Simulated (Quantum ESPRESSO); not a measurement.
# HgSe (F-43m) in Quantum ESPRESSO: a series of runs, part 2 of 2

Quantum ESPRESSO 7.5. Earlier steps stand in the parts before.

## (3) Phonons, LDA

File pw.in:

```
&CONTROL
  calculation = 'scf'
  prefix = 'pwscf'
  outdir = './tmp'
  pseudo_dir = './pseudo'
  tprnfor = .true.
  tstress = .true.
  disk_io = 'low'
/
&SYSTEM
  ibrav = 0
  nat = 2
  ntyp = 2
  ecutwfc = 86
  nbnd = 26
  occupations = 'smearing'
  smearing = 'fd'
  degauss = 0.00367493
/
&ELECTRONS
  conv_thr = 4d-10
  electron_maxstep = 120
  mixing_beta = 0.5
/
ATOMIC_SPECIES
Hg   200.5920 Hg.upf
Se    78.9710 Se.upf
CELL_PARAMETERS angstrom
   0.0000000000    3.0390000000    3.0390000000
   3.0390000000    0.0000000000    3.0390000000
   3.0390000000    3.0390000000    0.0000000000
ATOMIC_POSITIONS crystal
Hg     0.0000000000    0.0000000000    0.0000000000
Se     0.7500000000    0.7500000000    0.7500000000
K_POINTS automatic
4 4 4 1 1 1
```

File scf2.in:

```
&CONTROL
  calculation = 'scf'
  prefix = 'pwscf'
  outdir = './tmp'
  pseudo_dir = './pseudo'
  tprnfor = .true.
  tstress = .true.
  disk_io = 'low'
/
&SYSTEM
  ibrav = 0
  nat = 2
  ntyp = 2
  ecutwfc = 86
  nbnd = 26
  occupations = 'fixed'
/
&ELECTRONS
  conv_thr = 1d-13
  electron_maxstep = 120
  mixing_beta = 0.5
  startingpot = 'file'
  startingwfc = 'file'
/
ATOMIC_SPECIES
Hg   200.5920 Hg.upf
Se    78.9710 Se.upf
CELL_PARAMETERS angstrom
   0.0000000000    3.0390000000    3.0390000000
   3.0390000000    0.0000000000    3.0390000000
   3.0390000000    3.0390000000    0.0000000000
ATOMIC_POSITIONS crystal
Hg     0.0000000000    0.0000000000    0.0000000000
Se     0.7500000000    0.7500000000    0.7500000000
K_POINTS automatic
4 4 4 1 1 1
```

File ph.in:

```
phonons of HgSe
&INPUTPH
  prefix = 'pwscf'
  outdir = './tmp'
  tr2_ph = 1d-16
  fildyn = 'dyn'
  niter_ph = 60
  alpha_mix(1) = 0.7
  epsil = .true.
/
0.0000000000 0.0000000000 0.0000000000
```

File dynmat.in:

```
&INPUT
  fildyn = 'dyn'
  asr = 'crystal'
  lperm = .true.
  filout = 'dynmat.eig'
/
```

File dynmat_lo.in:

```
&INPUT
  fildyn = 'dyn'
  asr = 'crystal'
  filout = 'dynmat_lo.eig'
  q(1) = 0
  q(2) = 0
  q(3) = 1
/
```

Potentials or basis: PseudoDojo 0.4.1 SR LDA standard.

The run is started by

```sh
$ OMP_NUM_THREADS=1 pw.x -in pw.in > pw.out
$ OMP_NUM_THREADS=1 pw.x -in scf2.in > scf2.out
$ OMP_NUM_THREADS=1 ph.x -in ph.in > ph.out
$ OMP_NUM_THREADS=1 dynmat.x -in dynmat.in > dynmat.out
$ OMP_NUM_THREADS=1 dynmat.x -in dynmat_lo.in > dynmat_lo.out
```

pw.out:

```text
This program is part of the open-source Quantum ESPRESSO suite
     for quantum simulation of materials; please cite
         "P. Giannozzi et al., J. Phys.:Condens. Matter 21 395502 (2009);
         "P. Giannozzi et al., J. Phys.:Condens. Matter 29 465901 (2017);
         "P. Giannozzi et al., J. Chem. Phys. 152 154105 (2020);
     in publications or presentations arising from this work. More details at

     Message from routine setup:
     using ibrav=0 with symmetry is DISCOURAGED, use correct ibrav instead

     G-vector sticks info
     --------------------
     sticks:   dense  smooth     PW     G-vecs:    dense   smooth      PW
     Sum        1555    1555    451                40821    40821    6303

     Using Slab Decomposition

     bravais-lattice index     =            0
     lattice parameter (alat)  =       8.1217  a.u.
     unit-cell volume          =     378.8076 (a.u.)^3
     number of atoms/cell      =            2
     number of atomic types    =            2
     number of electrons       =        36.00
     number of Kohn-Sham states=           26
     kinetic-energy cutoff     =      86.0000  Ry
     charge density cutoff     =     344.0000  Ry
     scf convergence threshold =      4.0E-10
     mixing beta               =       0.5000
     number of iterations used =            8  plain     mixing
     Exchange-correlation= SLA  PW   NOGX NOGC
                           (   1   4   0   0   0   0   0)

     celldm(1)=   8.121656  celldm(2)=   0.000000  celldm(3)=   0.000000
[... 142 lines left out ...]
   -38.9102  -4.4056   1.7705   1.7816   1.9088   2.3604   2.4305   4.9498
     7.3026   8.2114  10.4241  14.0459  14.7329  14.9717  18.3260  18.9531
    20.0111  21.8533
[... 24 lines left out ...]
  -106.0376 -54.2414 -54.2413 -54.2412 -38.9147 -38.9146 -38.9146 -38.9102
   -38.9102  -4.1208   1.8820   2.0057   2.2357   2.4071   2.8447   3.5648
     6.0090   6.7367  11.9397  13.3442  15.2045  16.8111  17.9908  20.5690
    21.5011  22.4411

          k = 0.0884-0.2652 0.4419 (  5114 PWs)   bands (ev):

  -106.0376 -54.2414 -54.2412 -54.2411 -38.9147 -38.9146 -38.9146 -38.9102
   -38.9102  -4.2395   1.8307   1.8859   2.1515   2.4153   2.4985   4.1250
     6.5365   7.4646  11.2990  13.7243  14.6170  16.2305  18.2091  20.2891
    20.8191  21.5303

          k =-0.6187 0.0884 0.0884 (  5107 PWs)   bands (ev):

  -106.0376 -54.2414 -54.2412 -54.2412 -38.9148 -38.9146 -38.9146 -38.9102
   -38.9102  -4.1208   1.7983   2.0937   2.1203   2.4787   2.6918   3.7886
     6.3100   6.6583  11.5520  12.1311  16.4772  17.6397  18.0728  20.7843
    21.7039  22.0891
[... 10 lines left out ...]
  -106.0376 -54.2414 -54.2413 -54.2411 -38.9147 -38.9146 -38.9146 -38.9102
   -38.9102  -4.1694   1.8474   1.9409   2.3227   2.4027   2.6958   3.5997
     6.0884   7.3712  11.4098  13.8194  15.6085  15.9810  18.0111  19.4935
    21.1002  22.6711

     the Fermi energy is     9.0003 ev

!    total energy              =    -575.82995861 Ry
     estimated scf accuracy    <          2.9E-11 Ry
     smearing contrib. (-TS)   =      -0.00000587 Ry
     internal energy E=F+TS    =    -575.82995274 Ry

     The total energy is F=E-TS. E is the sum of the following terms:
     one-electron contribution =    -343.30462724 Ry
     hartree contribution      =     176.63911054 Ry
     xc contribution           =    -102.61876940 Ry
     ewald contribution        =    -306.54566663 Ry

     convergence has been achieved in   8 iterations

     Forces acting on atoms (cartesian axes, Ry/au):

     atom    1 type  1   force =    -0.00000000   -0.00000000    0.00000000
     atom    2 type  2   force =     0.00000000    0.00000000    0.00000000

     Total force =     0.000000     Total SCF correction =     0.000000

     Computing stress (Cartesian axis) and pressure

          total   stress  (Ry/bohr**3)                   (kbar)     P=       -4.92
  -0.00003342  -0.00000000  -0.00000000           -4.92       -0.00       -0.00
  -0.00000000  -0.00003342  -0.00000000           -0.00       -4.92       -0.00
  -0.00000000  -0.00000000  -0.00003342           -0.00       -0.00       -4.92

=------------------------------------------------------------------------------=
   JOB DONE.
=------------------------------------------------------------------------------=
```

What came out:

```
Free energy                                             : -7834.5657 eV
Pressure after relaxing                                 : -0.5 GPa
Electronic dielectric tensor (diagonal)                 : 23.77
Born charges (mean of the diagonal)                     : Hg +3.51; Se -3.63 e
Highest phonon frequency at Γ, LO-TO splitting left out : 129 cm⁻¹
Static dielectric tensor (diagonal)                     : 35.52
```

Phonon frequencies in cm⁻¹ (negative: imaginary):
| q point | frequencies |
| --- | --- |
| (0.000, 0.000, 0.000) | -4 -4 -4 129 129 129 |

Electronic dielectric tensor:
```
23.77  0.00  0.00
 0.00 23.77  0.00
 0.00  0.00 23.77
```

Born effective charge tensors (e):
atom 1, Hg
```
3.51 0.00 0.00
0.00 3.51 0.00
0.00 0.00 3.51
```
atom 2, Se
```
-3.63  0.00  0.00
 0.00 -3.63  0.00
 0.00  0.00 -3.63
```

Optical modes at Γ, degenerate ones joined, polar ones without the macroscopic field:
```
cm⁻¹  components  symmetry     active in  IR intensity, summed ((D/Å)²/amu)
 129           3        T2  IR and Raman                              15.55
```

Zone-centre frequencies without and with the macroscopic field along z (cm⁻¹):
```tsv
	optical modes in rising order
without	129 129 129
with the field	129 129 158
```

Static dielectric tensor, electrons and zone-centre modes:
```
35.52  0.00  0.00
 0.00 35.52  0.00
 0.00  0.00 35.52
```

Caveat: the k mesh is coarse; the mesh is thin for the dielectric tensor, Born charges and intensities, which usually come out too large; the shifted mesh misses Γ, where the gap is smaller or closed, so treating the crystal as an insulator may be wrong and the dielectric response too small; the Born charges break their sum rule by 0.12 e, a sign of too thin a mesh.

## (4) Equation of state, RPBE+D4

File run.py:

```python
import numpy as np
from ase.calculators.espresso import Espresso, EspressoProfile
import spglib
from ase import Atoms
from ase.io import read

atoms = read('HgSe.cif')
cell, pos, num = spglib.standardize_cell((atoms.cell[:], atoms.get_scaled_positions(), atoms.numbers), to_primitive=True, symprec=1e-4)
atoms = Atoms(numbers=num, cell=cell, scaled_positions=pos, pbc=True)

input_data = {
    'control': {'calculation': 'scf', 'prefix': 'pwscf', 'outdir': './tmp', 'tprnfor': True, 'tstress': True, 'disk_io': 'nowf'},
    'system': {'ecutwfc': 86.0, 'nbnd': 26, 'input_dft': 'rpbe', 'occupations': 'smearing', 'smearing': 'fd', 'degauss': 0.00367493},
    'electrons': {'conv_thr': 4e-10, 'electron_maxstep': 120, 'mixing_beta': 0.5},
}
pseudopotentials = {'Se': 'Se.upf', 'Hg': 'Hg.upf'}
profile = EspressoProfile(command='pw.x', pseudo_dir='pseudo')
dft = Espresso(profile=profile, input_data=input_data, pseudopotentials=pseudopotentials, kpts=(8, 8, 8), koffset=(0, 0, 0))
from ase.calculators.mixing import SumCalculator
from dftd4.ase import DFTD4
d4 = DFTD4(method='rpbe')
atoms.calc = SumCalculator([dft, d4])

from ase.eos import EquationOfState
from ase.units import GPa
cell, v, e = atoms.cell.copy(), [], []
for x in [0.94, 0.96, 0.98, 1.0, 1.02, 1.04, 1.06]:
    atoms.set_cell(cell * x ** (1 / 3), scale_atoms=True)
    v.append(atoms.get_volume() / len(atoms))
    e.append(atoms.get_potential_energy() / len(atoms))
    print(f'V {v[-1]:.6f} A^3/atom  E {e[-1]:.8f} eV/atom')
v0, e0, b0 = EquationOfState(v, e, eos='birchmurnaghan').fit()
print(f'V0 {v0:.5f} A^3/atom  E0 {e0:.6f} eV/atom  B0 {b0 / GPa:.2f} GPa')
```

File HgSe.cif:

```cif
data_HgSe
_cell_length_a 6.07800000
_cell_length_b 6.07800000
_cell_length_c 6.07800000
_cell_angle_alpha 90.00000000
_cell_angle_beta 90.00000000
_cell_angle_gamma 90.00000000
_space_group_name_H-M_alt 'F-43m'
_space_group_name_Hall 'F -4 2 3'
_space_group_IT_number 216
loop_
_space_group_symop_operation_xyz
'x,y,z'
'y,-x,-z'
'-x,-y,z'
'-y,x,-z'
'x,-y,-z'
'y,x,z'
'-x,y,-z'
'-y,-x,z'
'z,x,y'
'-z,y,-x'
'z,-x,-y'
'-z,-y,x'
'-z,x,-y'
'z,y,x'
'-z,-x,y'
'z,-y,-x'
'y,z,x'
'-x,-z,y'
'-y,z,-x'
'x,-z,-y'
'-y,-z,x'
'x,z,y'
'y,-z,-x'
'-x,z,-y'
'x,y+1/2,z+1/2'
'y,-x+1/2,-z+1/2'
'-x,-y+1/2,z+1/2'
'-y,x+1/2,-z+1/2'
'x,-y+1/2,-z+1/2'
'y,x+1/2,z+1/2'
'-x,y+1/2,-z+1/2'
'-y,-x+1/2,z+1/2'
'z,x+1/2,y+1/2'
'-z,y+1/2,-x+1/2'
'z,-x+1/2,-y+1/2'
'-z,-y+1/2,x+1/2'
'-z,x+1/2,-y+1/2'
'z,y+1/2,x+1/2'
'-z,-x+1/2,y+1/2'
'z,-y+1/2,-x+1/2'
'y,z+1/2,x+1/2'
'-x,-z+1/2,y+1/2'
'-y,z+1/2,-x+1/2'
'x,-z+1/2,-y+1/2'
'-y,-z+1/2,x+1/2'
'x,z+1/2,y+1/2'
'y,-z+1/2,-x+1/2'
'-x,z+1/2,-y+1/2'
'x+1/2,y,z+1/2'
'y+1/2,-x,-z+1/2'
'-x+1/2,-y,z+1/2'
'-y+1/2,x,-z+1/2'
'x+1/2,-y,-z+1/2'
'y+1/2,x,z+1/2'
'-x+1/2,y,-z+1/2'
'-y+1/2,-x,z+1/2'
'z+1/2,x,y+1/2'
'-z+1/2,y,-x+1/2'
'z+1/2,-x,-y+1/2'
'-z+1/2,-y,x+1/2'
'-z+1/2,x,-y+1/2'
'z+1/2,y,x+1/2'
'-z+1/2,-x,y+1/2'
'z+1/2,-y,-x+1/2'
'y+1/2,z,x+1/2'
'-x+1/2,-z,y+1/2'
'-y+1/2,z,-x+1/2'
'x+1/2,-z,-y+1/2'
'-y+1/2,-z,x+1/2'
'x+1/2,z,y+1/2'
'y+1/2,-z,-x+1/2'
'-x+1/2,z,-y+1/2'
'x+1/2,y+1/2,z'
'y+1/2,-x+1/2,-z'
'-x+1/2,-y+1/2,z'
'-y+1/2,x+1/2,-z'
'x+1/2,-y+1/2,-z'
'y+1/2,x+1/2,z'
'-x+1/2,y+1/2,-z'
'-y+1/2,-x+1/2,z'
'z+1/2,x+1/2,y'
'-z+1/2,y+1/2,-x'
'z+1/2,-x+1/2,-y'
'-z+1/2,-y+1/2,x'
'-z+1/2,x+1/2,-y'
'z+1/2,y+1/2,x'
'-z+1/2,-x+1/2,y'
'z+1/2,-y+1/2,-x'
'y+1/2,z+1/2,x'
'-x+1/2,-z+1/2,y'
'-y+1/2,z+1/2,-x'
'x+1/2,-z+1/2,-y'
'-y+1/2,-z+1/2,x'
'x+1/2,z+1/2,y'
'y+1/2,-z+1/2,-x'
'-x+1/2,z+1/2,-y'
loop_
_atom_site_label
_atom_site_type_symbol
_atom_site_symmetry_multiplicity
_atom_site_Wyckoff_symbol
_atom_site_fract_x
_atom_site_fract_y
_atom_site_fract_z
_atom_site_occupancy
Hg1 Hg 4 a 0.0000000000 0.0000000000 0.0000000000 1
Se1 Se 4 c 0.2500000000 0.2500000000 0.2500000000 1
```

Potentials or basis: PseudoDojo 0.4.1 SR PBE standard.

The run is started by

```sh
$ OMP_NUM_THREADS=1 python run.py
```

What it wrote:

```text
V 26.382743 A^3/atom  E -3918.52868601 eV/atom
V 26.944078 A^3/atom  E -3918.54935306 eV/atom
V 27.505413 A^3/atom  E -3918.56481182 eV/atom
V 28.066748 A^3/atom  E -3918.57563673 eV/atom
V 28.628083 A^3/atom  E -3918.58235391 eV/atom
V 29.189418 A^3/atom  E -3918.58541450 eV/atom
V 29.750753 A^3/atom  E -3918.58521153 eV/atom
V0 29.43119 A^3/atom  E0 -3918.585703 eV/atom  B0 46.26 GPa
```

espresso.pwi:

```text
&CONTROL
   calculation      = 'scf'
   tstress          = .true.
   tprnfor          = .true.
   outdir           = './tmp'
   prefix           = 'pwscf'
   disk_io          = 'nowf'
   pseudo_dir       = 'pseudo'
/
&SYSTEM
   nbnd             = 26
   ecutwfc          = 86.0
   occupations      = 'smearing'
   degauss          = 0.00367493
   smearing         = 'fd'
   input_dft        = 'rpbe'
   ntyp             = 2
   nat              = 2
   ibrav            = 0
/
&ELECTRONS
   electron_maxstep = 120
   conv_thr         = 4e-10
   mixing_beta      = 0.5
/
&IONS
/
&CELL
/
&FCP
/
&RISM
/
ATOMIC_SPECIES
Hg 200.592 Hg.upf
Se 78.971 Se.upf

K_POINTS automatic
8 8 8  0 0 0

CELL_PARAMETERS angstrom
0.00000000000000 3.09860336734112 3.09860336734112
3.09860336734112 0.00000000000000 3.09860336734112
3.09860336734112 3.09860336734112 0.00000000000000

ATOMIC_POSITIONS angstrom
Hg 0.0000000000 0.0000000000 0.0000000000  
Se 1.5493016837 1.5493016837 1.5493016837
```

espresso.pwo:

```text
This program is part of the open-source Quantum ESPRESSO suite
     for quantum simulation of materials; please cite
         "P. Giannozzi et al., J. Phys.:Condens. Matter 21 395502 (2009);
         "P. Giannozzi et al., J. Phys.:Condens. Matter 29 465901 (2017);
         "P. Giannozzi et al., J. Chem. Phys. 152 154105 (2020);
[... 425 lines left out ...]
   0.00000000   0.00022348   0.00000000            0.00       32.88        0.00
   0.00000000   0.00000000   0.00022348            0.00        0.00       32.88

=------------------------------------------------------------------------------=
   JOB DONE.
=------------------------------------------------------------------------------=
```

What came out:

```
Equilibrium volume                      : 29.43 Å³/atom
Bulk modulus                            : 46 GPa
Pressure derivative of the bulk modulus : 5.1
```

Energy against volume, from the lowest point:
```tsv
volume (Å³/atom)	energy (meV/atom)
26.383	56.73
26.944	36.06
27.505	20.60
28.067	9.78
28.628	3.06
29.189	0.00
29.751	0.20
```

Caveat: the potentials were made for another functional, which shifts forces and pressure. Spin-orbit coupling is left out, which matters for the levels of Hg.

## (5) Against experiment

Step 4. Measured bulk modulus of HgSe: 51.6 GPa (quoted in “The pseudo-binary mercury chalcogenide alloy HgSe0.7S0.3 at high pressure: a mechanism of the zinc blende/cinnabar reconstructive phase transition”, 2002, arxiv:cond-mat/0209548). This calculation gives 46 GPa (-10.4 %). The fit is for a static lattice scaled at fixed shape and fixed fractional positions.
